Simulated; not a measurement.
**Stress against strain in Al2Pt**

```
CELL_PARAMETERS angstrom
0.00000 2.95500 2.95500
2.95500 0.00000 2.95500
2.95500 2.95500 0.00000
ATOMIC_POSITIONS crystal
Al 0.25000 0.25000 0.25000
Al 0.75000 0.75000 0.75000
Pt 0.00000 0.00000 0.00000
```

Atoms are numbered in the order listed.

The cell comes from COD entry 9009032, which wasn't checked; take it as a given geometry.

No spin–orbit coupling, which matters for the heavy atoms here.

Theory: DFT, LDA, all-electron LAPW, scalar-relativistic.

Settings: a Γ-centred 12×12×12 k mesh, Fermi–Dirac smearing of 0.08 eV, basis error target 1 meV/atom, no spin polarisation.

The strain is applied along the Cartesian axes of the cell as listed (γ is the engineering shear, twice εxy = εyz = εzx). Fractional coordinates are held (clamped ions).

σ is the change of stress from the unstrained cell, whose pressure is -3.92 GPa (positive in compression); in σ tension is positive, so slopes are stress–strain coefficients at that pressure. In a metal the k mesh adds noise.

Only quantities that a quadratic follows smoothly over the whole series are listed; rougher ones are left out.

| γ | σxy (GPa) |
| --- | --- |
| -0.0200 | -1.84 |
| 0.0000 | 0.00 |
| 0.0100 | 0.80 |
| 0.0200 | 1.55 |

**Question.** Fit the series and read off the stiffness at zero strain.

**Answer.** Least-squares fits y = p0 + p1 x + p2 x² to the rows give σxy (GPa): p1 = 84.7, p2 = -350. So C44 (clamped ions) = 85 GPa.

**Question.** One run, at γ = -0.0100, is withheld. Predict its row.

**Answer.** The fits give -0.89; the run gave -0.88.

Cost: 5 timed runs behind this (inputs of 3 atoms) took 58 s to 1.7 min of wall time each (median 1.7 min), on one thread of Arm Neoverse V1. Launch command: `dft run input.yaml --threads 1 --pin off --max-ram 4096MiB --backend cpu --events-out ev --progress --plain --runs-dir out`. The hosts were shared with other jobs. The program was a development build.
